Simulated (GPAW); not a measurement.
A calculation with GPAW 26.7.0 of TlS (ASE script, structure typed inline):

File run.py:

```python
from ase import Atoms
from ase.dft.bandgap import bandgap
from ase.io import write
from ase.units import GPa
from gpaw import GPAW, PW

atoms = Atoms(['Tl', 'S'],
              cell=[[3.595635, 0.0, 0.0],
                    [0.0, 3.595635, 0.0],
                    [0.0, 0.0, 3.595635]],
              scaled_positions=[[0.5, 0.5, 0.5],
                                [0.0, 0.0, 0.0]],
              pbc=True)

calc = GPAW(mode=PW(600),
            xc='PBE',
            kpts={'size': (7, 7, 7), 'gamma': True},
            occupations={'name': 'fermi-dirac', 'width': 0.05},
            nbands=18,
            convergence={'density': 1e-05, 'energy': 1e-05},
            maxiter=150,
            txt='gpaw.txt')
atoms.calc = calc
energy = atoms.get_potential_energy()
forces = atoms.get_forces()
stress = atoms.get_stress()
calc.write('gs.gpw')
write('result.traj', atoms)
print(f'Energy: {energy:.6f} eV')
print('Forces (eV/A):')
print(forces.round(4))
print('Stress (GPa):', (stress / GPa).round(3))
print('Fermi level:', round(calc.get_fermi_level(), 4), 'eV')
print(f'Gap: {bandgap(calc)[0]:.4f} eV, direct: {bandgap(calc, direct=True)[0]:.4f} eV')
```

Potentials or basis: GPAW PAW data sets (gpaw-data 1.2.1), pw.

The run is started by

```sh
$ OMP_NUM_THREADS=1 python run.py
```

The cell comes from a database or a generator and needn't be the stable form of this composition.

Write the same calculation in another form: native input, structure from a P1 CIF.

As run:

Contents of run.py:

```python
from ase.io import read
from gpaw import PW
from gpaw.dft import DFT

atoms = read('TlS.cif')

dft = DFT(atoms,
          mode=PW(600),
          xc='PBE',
          kpts={'size': (7, 7, 7), 'gamma': True},
          occupations={'name': 'fermi-dirac', 'width': 0.05},
          nbands=18,
          convergence={'density': 1e-05, 'energy': 1e-05},
          maxiter=150,
          txt='gpaw.txt')
print(f'Energy: {dft.calculate_energy():.6f} eV')
print('Forces (eV/A):')
print(dft.calculate_forces().round(4))
print('Stress (eV/A^3):', dft.calculate_stress().round(6))
dft.write_gpw_file('gs.gpw')
```

File TlS.cif:

```cif
data_TlS
_cell_length_a 3.59563500
_cell_length_b 3.59563500
_cell_length_c 3.59563500
_cell_angle_alpha 90.00000000
_cell_angle_beta 90.00000000
_cell_angle_gamma 90.00000000
_space_group_name_H-M_alt 'P1'
_space_group_name_Hall 'P 1'
_space_group_IT_number 1
loop_
_space_group_symop_operation_xyz
'x,y,z'
loop_
_atom_site_label
_atom_site_type_symbol
_atom_site_symmetry_multiplicity
_atom_site_Wyckoff_symbol
_atom_site_fract_x
_atom_site_fract_y
_atom_site_fract_z
_atom_site_occupancy
Tl1 Tl 1 a 0.5000000000 0.5000000000 0.5000000000 1
S1 S 1 a 0.0000000000 0.0000000000 0.0000000000 1
```

Potentials or basis: GPAW PAW data sets (gpaw-data 1.2.1), pw.

Command:

```sh
$ OMP_NUM_THREADS=1 python run.py
```

Both were run:

|  | ASE script, structure typed inline | native input, structure from a P1 CIF |
| --- | --- | --- |
| Pressure | -0.1 GPa | -0.1 GPa |
| Band gap on the k mesh | none (metal or under the smearing width) | none (metal or under the smearing width) |

Keys that steer only the numerical path or the files written may differ.

Two timed runs behind this (PBE single point; inputs of 2 atoms) took 11 s of wall time each, on one thread of Arm Neoverse V1. The hosts were shared, so the times are rough.
